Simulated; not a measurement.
Space group Cmcm (No. 63). a = 3.220 Å, b = 13.993 Å, c = 3.122 Å, α = 90.00°, β = 90.00°, γ = 90.00°
```json
{"atom": "Al", "site": "4c", "symmetry": "m2m", "x": "0.0000", "y": "0.3001", "z": "0.2500"}
{"atom": "B", "site": "4c", "symmetry": "m2m", "x": "0.0000", "y": "0.4659", "z": "0.2500"}
{"atom": "W", "site": "4c", "symmetry": "m2m", "x": "0.5000", "y": "0.4098", "z": "0.7500"}
```

Equation of state of this AlBW structure (not necessarily the ground state), with shape and atoms relaxed at each volume where symmetry leaves them free. It has no gap at any of these volumes. Method: DFT PBE, scalar-relativistic, plane waves, PAW.

Plane waves to 420 eV, a k mesh through Γ of 12×12×12 on the computed 6-atom cell and Gaussian smearing (0.10 eV); no spin polarisation.

```
V (Å³/atom) E − E(largest V) (meV/atom) P (GPa)
     10.315                        81.66    38.43
     10.667                        10.90    26.40
     11.018                       -35.46    16.15
     11.370                       -61.03     7.42
     11.722                       -68.93     0.02
     12.073                       -61.86    -6.25
     12.425                       -42.19   -11.49
     12.894                         0.00   -17.05
```

**Question.** Fit a third-order Birch–Murnaghan equation to E(V).

**Answer.** V0 = 11.72 Å³/atom, B0 = 225 GPa, B0' = 4.6.

Spin-orbit coupling is left out, which matters for the bands of heavy elements.

Wall times with 6 atoms in the input, where recorded: PBE cell relaxation, 3 min; PBE fixed-volume relaxation (7 runs), 3.2 to 3.9 min each. They ran on one thread of Arm Neoverse V1. Launch command: `dft run input.yaml --threads 1 --pin off --max-ram 2560MiB --backend cpu --events-out ev --progress --plain --runs-dir out`. This isn't a like-for-like benchmark. The hosts were shared with other jobs. The program was a development build.
